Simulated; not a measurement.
Runs of the program on AgI. The structure is cubic, space group Fm-3m (No. 225). The conventional cell has a = 6.169 Å, b = 6.169 Å, c = 6.169 Å, α = 90.00°, β = 90.00°, γ = 90.00°. I (site symmetry m-3m) has 6 Ag at 3.08 Å as nearest neighbours. Ag (site symmetry m-3m) has 6 I at 3.08 Å as nearest neighbours. Measurements of this composition are mostly on another form, of space group No. 229.

```tsv
level	U	gap on the mesh (eV)	pressure (GPa)
PBEsol+U	Ag d U = 4 eV	1.04	(b)
PBEsol+U	Ag d U = 6 eV	1.17	-2.5
PBEsol	-	0.63	-3.3
PBEsol+U	Ag d U = 2 eV	0.87	(a)
PBEsol+U	Ag d U = 8 eV	1.28	-2.3
```

Alike in all rows: task density of states; potentials or basis all-electron LAPW, scalar-relativistic; no spin polarisation; cell as given; k mesh 8 × 8 × 8; cutoff (eV) 196; smearing fermi-dirac 0.05 eV; basis error allowed 0.001 eV/atom.

Q: Fill in the values left out.

A: (a) -3.0; (b) -2.7.

Caveats: spin-orbit coupling is left out, which moves the levels of the heavy elements; U is the effective U less J, on atomic orbitals that reach past the spheres (some runs).

A k mesh can miss the band edges, and the runs leave out spin-orbit coupling on Ag, I.

Time and hardware: 5 timed runs behind this (inputs of 2 atoms) took 9.1 to 12 s of wall time each (median 12 s), on one thread of Arm Neoverse V1. Launch command: `dft run input.yaml --threads 1 --pin off --max-ram 3072MiB --backend cpu --events-out ev --progress --plain --runs-dir out`. The hosts were shared, so the times are rough. The program was a development build.
